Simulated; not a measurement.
YMgGa, a database entry at a rescaled volume

```
Y Ga Mg
1.0
     3.61617    6.26339    0.00000
    -3.61617    6.26339    0.00000
     0.00000    0.00000    4.39827
Y Ga Mg
3 3 3
Direct
  0.57308 0.42692 0.50000
  0.42692 0.00000 0.50000
  0.00000 0.57308 0.50000
  0.33330 0.33340 0.00000
  0.66670 0.66660 0.00000
  0.00000 0.00000 0.50000
  0.24430 0.75570 0.00000
  0.75570 0.00000 0.00000
  0.00000 0.24430 0.00000
```

Method: r2SCAN, no spin polarisation; PAW, plane waves to 500 eV, 4×4×6 Γ-centred mesh, fermi-dirac occupations (width 0.0239 eV), atoms fixed.

Question: Describe some of the short contacts.

Answer: Ga–Mg at 2.79 Å: least valence density 0.16 e/Å³ and ELF 0.16 there. Mg–Mg at 3.06 Å: least valence density 0.10 e/Å³ and ELF 0.30 there. Y–Ga at 3.08 Å: least valence density 0.17 e/Å³ and ELF 0.21 there. These are pseudo-fields; inside the PAW spheres they differ from the all-electron ones.

Question: Metal or insulator?

Answer: It is a metal, with about 0.88 states/eV a cell as the mean within 0.25 eV of the Fermi level, mostly Y d (61 %) and Ga p (28 %).

Question: What does the stress say?

Answer: The pressure is 1.0 GPa (compression positive), so with the atoms held at these fractions the cell would first expand.

Question: Where is the largest force?

Answer: The largest is on Mg9 (and as large on other atoms): 0.09 eV/Å, components (0.05, -0.08, 0.00). It makes 132° with the line to a nearest neighbour, Ga5 at 2.79 Å.

Question: Which element gives electrons and which takes them?

Answer: Bader charges in e: Y +1.50, Mg +1.38, Ga -3.16 to -2.75. In the mean Y gives up most and Ga takes most.

Origin: a database entry at a rescaled volume.

The run behind this (9 atoms in its input) took 1.9 min on one thread (processor not recorded). The program was a development build.
